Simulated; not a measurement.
Input and command of a plane-wave DFT calculation:

```yaml
crystal:
  lattice:
    - [3.6852083125, 0.0, 0.0]
    - [-1.8426041562, 3.1914840169, 0.0]
    - [0.0, 0.0, 6.757908237]
  atoms:
    - { symbol: Zr, position: [0.0, 0.0, 0.0] }
    - { symbol: S, position: [0.6666666667, 0.3333333333, 0.7856836137] }
    - { symbol: S, position: [0.3333333333, 0.6666666667, 0.2143163863] }
basis:
  ecutwfc: 420
kpoints:
  mp_grid: { grid: [12, 12, 4] }
hamiltonian:
  xc: pbe
scf:
  occupations: { method: gaussian, width: 0.02 }
output:
  forces: true
  stress: true
  eigenvalues: true
relax:
  adjacent_minimum: "off"
  f_tol: 0.01
  max_steps: 80
  cell: { stress_tol: 0.05 }
```

```bash
dft run input.yaml --threads 1 --pin off --max-ram 2560MiB --backend cpu --events-out ev --progress --plain --runs-dir out
```

Processor: Intel(R) Xeon(R) 6975P-C (Granite Rapids), 1 thread, on a host shared with other jobs.

Problem. Estimate time, memory and problem size.

Solution. About 5.5 s on 1 thread of Intel(R) Xeon(R) 6975P-C (Granite Rapids) (shared host), peak memory 0.42 GiB. It solves 16 bands at 69 k points (the mesh reduced by the symmetry that the task leaves, which can be less than the crystal's) with about 1547 plane waves (on the last cell), in 11 SCF iterations over 2 ionic steps.
